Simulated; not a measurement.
Crystal: Bi2Se3 (Paraguanajuatite).

```
Bi Se
1.0
     2.07150    1.19598    9.54533
    -2.07150    1.19598    9.54533
     0.00000   -2.39196    9.54533
Bi Se
2 3
Direct
  0.59920 0.59920 0.59920
  0.40080 0.40080 0.40080
  0.78830 0.78830 0.78830
  0.21170 0.21170 0.21170
  0.00000 0.00000 0.00000
```

| Property | Result |
| --- | --- |
| Program | unnamed code |
| Task | relaxation of cell and atoms |
| Functional | RPBE |
| Potentials or basis | built-in PAW |
| Cutoff | 420 eV (not typed: the program's choice for these potentials) |
| k mesh | 8 × 8 × 8 |
| Occupations | fermi-dirac, width 0.05 eV |
| Spin | no spin polarisation |

At the start: volume 28.38 Å³/atom.

Where does the relaxation end?

It ends after 14 steps and the volume is 37.20 Å³/atom (+31.1 %); space group R-3m (No. 166, to 0.05 Å).

The path:
| step | energy change (eV) | largest force (eV/Å) | volume (Å³) |
| --- | --- | --- | --- |
| 1 | 0.0000 | 0.1607 | 141.89 |
| 2 | -0.1292 | 0.4895 | 162.89 |
| 3 | -0.2221 | 0.0997 | 163.16 |
| 4 | -0.2560 | 0.0929 | 164.34 |
| 5 | -0.2752 | 0.0229 | 169.15 |
| 6 | -0.2773 | 0.0422 | 171.86 |
| 7 | -0.2775 | 0.0086 | 172.08 |
| 8 | -0.2905 | 0.0098 | 172.08 |
| 9 | -0.2973 | 0.0097 | 175.45 |
| 10 | -0.3026 | 0.0132 | 181.63 |
| 11 | -0.3030 | 0.0312 | 185.00 |
| 12 | -0.3032 | 0.0021 | 185.07 |
| 13 | -0.3032 | 0.0008 | 185.99 |
| 14 | -0.3046 | 0.0006 | 185.99 |

Final structure:
```cif
data_structure
_symmetry_space_group_name_H-M 'P 1'
_symmetry_Int_Tables_number 1
_cell_length_a 12.2306
_cell_length_b 12.2306
_cell_length_c 12.2306
_cell_angle_alpha 19.932
_cell_angle_beta 19.932
_cell_angle_gamma 19.932
_cell_volume 185.99
loop_
_atom_site_label
_atom_site_type_symbol
_atom_site_fract_x
_atom_site_fract_y
_atom_site_fract_z
_atom_site_occupancy
Bi1 Bi 0.61187 0.61187 0.61187 1
Bi2 Bi 0.38813 0.38813 0.38813 1
Se1 Se 0.76483 0.76483 0.76483 1
Se2 Se 0.23517 0.23517 0.23517 1
Se3 Se 0.00000 0.00000 0.00000 1
```

Caveat: the volume moved by over 15 %; the plane-wave basis is chosen anew once the cell has moved, so the energies of steps on either side of that aren't comparable; the PAW data sets come from PBE, with cores solved anew for the run's functional, which leaves a small shift of forces and pressure.

Time and hardware: the RPBE cell relaxation behind this (5 atoms in its input) took 3.8 min on 2 threads of Arm Neoverse V2, with a peak memory of 0.73 GiB. Command: `dft run input.yaml --threads 2 --pin off --max-ram 5632MiB --backend cpu --events-out ev --progress --plain --runs-dir out`. The host was shared with other jobs. The program was a development build.
